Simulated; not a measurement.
This input for AuTe2 was spoiled on purpose:

```yaml
crystal:
  lattice:
    - [3.6256587897, -2.1000456544, 0.0089734186]
    - [3.6256587897, 2.1000456544, 0.0089734186]
    - [0.0091542619, 0.0, 5.1743995036]
  atoms:
    - { symbol: Te, position: [0.6737112218, 0.6737112218, 0.7114731055] }
    - { symbol: Te, position: [0.3262887782, 0.3262887782, 0.2885268945] }
    - { symbol: Au, position: [0.0, 0.0, 0.0] }
basis:
  ecutwfc: 500
  ecutrho_ratio: 0
kpoints:
  mp_grid: { grid: [10, 10, 8] }
hamiltonian:
  xc: r2scan
scf:
  occupations: { method: gaussian, width: 0.05 }
  max_iter: 50
output:
  forces: true
  stress: true
```

Launched as:
```sh
dft run input.yaml --threads 4 --pin off --max-ram 7168MiB --backend cpu --events-out ev --progress --plain --runs-dir out
```

**Question.** What is wrong with it?

**Answer.** A density cutoff under the waves'. Against the sound input: basis.ecutrho_ratio: 4 → 0 (the cap on iterations is only a precaution).

What the program printed:

```
Error: invalid value for `basis.ecutrho_ratio`: must be in [1, 1024]; got 0
```

The input was refused before any iteration. Cost: 0.2 s on 4 threads of Arm Neoverse N1 (shared host), peak memory 0.088 GiB. The run before the change (r²SCAN, 500 eV, 10×10×8 mesh) gave:

| run | P (GPa) | gap on the mesh (eV) | cell moment (μB) | largest force component (eV/Å) |
| --- | --- | --- | --- | --- |
| sound | 0.0 | metal | – | 0.003 |

The chain of runs began from a cell as deposited in COD, expanded in volume. The relaxation kept the space group but changed the cell's proportions, one axis by 4 % at equal volume, so the results may not describe the measured structure. At a tolerance of 0.15 Å the relaxed cell reads as P-3m1. The database's entry of this formula in the relaxed cell's space group, C2/m, has axes of 4.415 × 5.070 × 7.195 Å and 26.84 Å³/atom (1988), the relaxed one 4.200 × 5.174 × 7.251 Å and 26.27.

Of that run: The cell is a metal with an odd number of electrons, and spin polarisation wasn't tried.
